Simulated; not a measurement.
# YCo₂: frozen-core PAW against all-electron methods

```
CELL_PARAMETERS angstrom
0.00000 3.60750 3.60750
3.60750 0.00000 3.60750
3.60750 3.60750 0.00000
ATOMIC_POSITIONS crystal
Y 0.50000 0.50000 0.50000
Y 0.75000 0.75000 0.75000
Co 0.12500 0.12500 0.12500
Co 0.62500 0.12500 0.12500
Co 0.12500 0.12500 0.62500
Co 0.12500 0.62500 0.12500
```

Atom numbers follow the list: Y1, Y2, Co3, Co4, Co5, Co6.

The cell is COD entry 1540801, as deposited and not checked against the literature; nothing was relaxed.

Other magnetic orders may lie lower; this is the state that the run reached.

Methods: DFT, PBE, PAW with the program's default frozen-core files, scalar-relativistic; DFT, PBE, all-electron PAW with datasets made for the crystal, scalar-relativistic; DFT, PBE, all-electron LAPW, scalar-relativistic.

For PAW: a Γ-centred 8×8×8 k mesh, Fermi–Dirac smearing of 0.08 eV, cutoff 420 eV, spin-polarised from start moments Co3 2, Co4 2, Co5 2, Co6 2 μB. The crystal-made all-electron datasets (AE datasets) take a cutoff of 280 eV at this cell. LAPW targets a basis error of 0.5 meV/atom. The runs share mesh, smearing and spin set-up. Plane-wave (PAW) pressures include the program's estimate of the Pulay term.

Stress and pressure are positive in compression.

| method | moment of the cell (μB) | site moments (μB) | symmetry operations kept | pressure (GPa) |
| --- | --- | --- | --- | --- |
| PAW | 3.78 | Y1 -0.19, Co3 1.19 | 48 | -1.73 |
| AE datasets | 3.78 | Y1 -0.19, Co3 1.19 | 48 | -1.74 |
| LAPW | 3.78 | Y1 -0.17, Co3 1.18 | 48 | -1.74 |

(1) Can the differences be read as the error of the PAW files?

## Answers

(1) Yes, as far as these numbers show: moments and symmetry agree, so the runs reached one state, and PAW's pressure is off by +0.01 GPa.

Time and hardware: 3 timed runs behind this (inputs of 6 atoms) took 27 to 98 s of wall time each, on 2 threads (processor not recorded). The program was a development build.
